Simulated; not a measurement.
Take a crystal in which Nb has been replaced by V on all its sites, with the cell rescaled by a rough guess (in some cases also distorted within its space group) and nothing relaxed:

```
CELL_PARAMETERS angstrom
1.77973 -2.34892 0.00000
1.77973 2.34892 0.00000
0.00000 0.00000 4.69069
ATOMIC_POSITIONS crystal
V 0.75000 0.25000 0.31299
V 0.25000 0.75000 0.68701
H 0.25000 0.25000 0.00000
H 0.75000 0.75000 0.00000
```

Method: DFT PBE, scalar-relativistic, plane waves, PAW.

Settings: cutoff 420 eV, Γ-centred mesh 14×14×10 on the computed 4-atom cell, Gaussian smearing of 0.10 eV; no spin polarisation.

(1) What pressure does the cell carry?

(2) Is it a metal on this mesh?

(3) What is its energy against the elements in their standard states?

## Answers

(1) The pressure is -20.5 GPa (positive in compression), so the cell would contract.

(2) Yes, a band crosses the Fermi level.

(3) +0.170 eV/atom at this unrelaxed geometry, with the elements in the same functional.

Timing: 3 timed runs behind this took 4.1 to 12 s of wall time each, on one thread (processor not recorded). For example: PBE single point, 12 s. The program was a development build.
